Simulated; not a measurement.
**VSe2 under changes of volume**

One of the cells (19.931 Å³/atom); the others are scaled copies at fixed shape and fractional positions:

```
Se V
1.0
     3.35500    0.00000    0.00000
    -1.67750    2.90552    0.00000
     0.00000    0.00000    6.13400
Se V
2 1
Cartesian
  1.6775 0.9685 4.6005
  0.0000 1.9370 1.5335
  0.0000 0.0000 0.0000
```

```yaml
Program: an electronic-structure code
Functional: PBE
Potentials_or_basis: built-in PAW polarizable
Cutoff: "420 eV (not typed: the program's choice for these potentials)"
k_mesh: 9 × 9 × 5
Occupations: fermi-dirac, width 0.05 eV
Spin: collinear spin, ferromagnetic start
Starting_moments: "[0.0, 0.0, 2.0] μB"
```

```csv
volume (Å³/atom),energy over the lowest point (meV/atom),pressure (GPa),moment (μB per cell),largest force (eV/Å)
18.736,52.50,9.6,0.47,1.139
19.134,31.08,7.2,0.58,0.859
19.533,?,?,?,?
19.931,5.76,2.9,0.69,0.358
20.330,0.67,1.1,0.73,0.134
20.729,0.00,-0.6,0.76,0.074
21.127,3.32,-2.1,0.79,0.267
```

What does the run at 19.533 Å³/atom give?

Energy over the lowest point 15.71 meV/atom; pressure 4.9 GPa; moment 0.64 μB per cell; largest force 0.599 eV/Å.

Worked out: A Birch-Murnaghan fit of order 3 (a polynomial in V^(-2/3)) to the other rows has its minimum at 20.59 Å³/atom with B0 = V·E''(V) = 85 GPa and B' = 4.4 at fixed shape and positions, which overstates the stiffness. It gives 15.69 meV/atom at 19.533 Å³/atom, against the run's 15.71, and -dE/dV = 5.1 GPa, against 4.9. A parabola through the other rows of the moment, of slope 0.16 μB per Å³/atom there, gives 0.63 μB, against the run's 0.64.

Energies are extrapolated to zero smearing.

Caveats: this functional lacks dispersion, which binds the layers, so the pressure and a relaxed spacing across them are unreliable; forces of over 1 eV/Å show positions far from the minimum, so gaps and moduli don't describe the material at rest (some runs).

Timing: 7 timed runs behind this (PBE single point; inputs of 3 atoms) needed 3.5 to 4.4 s of wall time each (median 3.9 s), on 2 threads of Intel Xeon 6975P-C (Granite Rapids). Launch command: `dft run input.yaml --threads 2 --pin off --max-ram 5120MiB --backend cpu --events-out ev --progress --plain --runs-dir out`. The hosts were shared, so the times are rough. The program was a development build.
